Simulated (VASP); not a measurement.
Here is a VASP 6.6.1 calculation.

File INCAR:

```
SYSTEM = FeI2
ALGO = Normal ; EDIFF = 1E-6
ENCUT = 520 ; GGA = PE
ISIF = 2 ; ISMEAR = 0
ISPIN = 2 ; LASPH = .True.
LCHARG = .False. ; LMAXMIX = 4
LORBIT = 11 ; LREAL = .False.
LWAVE = .False. ; MAGMOM = 0 0 3
NELM = 150 ; PREC = Accurate
SIGMA = 0.015
```

File KPOINTS:

```
k-points
0
Gamma
  8 8 4
  0 0 0
```

Contents of POSCAR:

```
FeI2
1.0
    4.0400000000      0.0000000000      0.0000000000
   -2.0200000000      3.4987426313      0.0000000000
    0.0000000000      0.0000000000      6.7500000000
I Fe
2 1
Direct
    0.6666666667      0.3333333333      0.7500000000
    0.3333333333      0.6666666667      0.2500000000
    0.0000000000      0.0000000000      0.0000000000
```

Potentials or basis: VASP PAW PBE potentials, release 64 (I, Fe).

Run with:

```sh
$ cat potpaw_PBE.64/I/POTCAR potpaw_PBE.64/Fe/POTCAR > POTCAR
$ mpirun -np 1 vasp_std > vasp.out
```

Question: Estimate the largest force.

Answer: 0.587 eV/Å.

Question: What does it give for the band gap on the k mesh?

Answer: None (metal or under the smearing width).

Question: Predict the net moment.

Answer: 4.00 μB per cell.

Question: Predict the site moments.

Answer: I +0.16; Fe +3.42 μB.

Forces in eV/Å, atoms in the order of the input:
```
I    0.000  0.000  0.587
I    0.000  0.000 -0.587
Fe   0.000  0.000  0.000
```

Caveat: the cell's inner coordinates are idealised or old, which leaves forces on the atoms; semilocal functionals often make such compounds metallic where correlation or magnetic order opens a gap, which also shifts bond lengths. Spin-orbit coupling is left out, which matters for the levels of I.

Cost: the PBE single point behind this (3 atoms in its input) took 79 s of wall time on one MPI rank of AMD EPYC 9R45 (Zen 5). The host was shared with other jobs.
